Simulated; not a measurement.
**Structure optimisation: platinum, fcc**

Level of theory: DFT, PBE, plane waves (420 eV) with PAW, scalar-relativistic.

k-point mesh 14×14×14, Fermi-Dirac smearing 0.05 eV, starting moments 1.00 μB. Cell and atoms relax.

Starting structure:

```
CELL_PARAMETERS angstrom
0.00000 1.96155 1.96155
1.96155 0.00000 1.96155
1.96155 1.96155 0.00000
ATOMIC_POSITIONS crystal
Pt 0.00000 0.00000 0.00000
```

The pressure at the start is 9.7 GPa. By how much does the volume change?

From 15.09 to 15.64 Å³ per atom, 3.6 %. The final cell has a = 3.970 Å.

How much energy does the relaxation gain?

15.8 meV per atom.

Which magnetic state does it end in?

non-magnetic.

A run of the PBE relaxation behind this needed 6.3 s on 4 threads (processor not recorded). The program was a development build.
